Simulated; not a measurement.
**A sublattice moved along a line in WN2**

Method: DFT PBEsol, scalar-relativistic, plane waves, PAW. The runs took a 420 eV cutoff, a Γ-centred 12×12×12 mesh and Gaussian smearing (0.03 eV). Spin–orbit coupling is left out, which matters for the heavy elements here. No spin polarisation. Energies are free energies at this smearing, counted from the undisturbed cell; pressure is positive in compression.

Reference structure (relaxed at this level; it needn't be the usual structure):

```
W N
1.0
     1.49577    0.86358    5.18221
    -1.49577    0.86358    5.18221
     0.00000   -1.72716    5.18221
W N
1 2
Direct
  0.00000 0.00000 0.00000
  0.26661 0.26661 0.26661
  0.73339 0.73339 0.73339
```

The cell holds layers and no dispersion correction was added, so their binding is poorly described.

Every N atom is moved by x along the Cartesian unit vector (0.707, 0.707, 0.000); the cell and all other atoms stay fixed.

| x (Å) | ΔE (meV/cell) | force along x on the moved atoms (eV/Å) | pressure (GPa) | gap on the mesh (eV) |
| --- | --- | --- | --- | --- |
| -0.1000 | -21.2 | -0.29 | 1.5 | 0.33 |
| -0.0500 | -7.8 | -0.24 | 0.4 | 0.50 |
| 0.0000 | 0.0 | 0.00 | 0.0 | 0.23 |
| 0.0750 | -14.2 | 0.27 | 0.9 | 0.40 |

All sampled points lie below the start, which is a maximum along this line.

Cost: 4 runs of about 3.6 core-minutes in all, on Arm Neoverse V1 (shared hosts).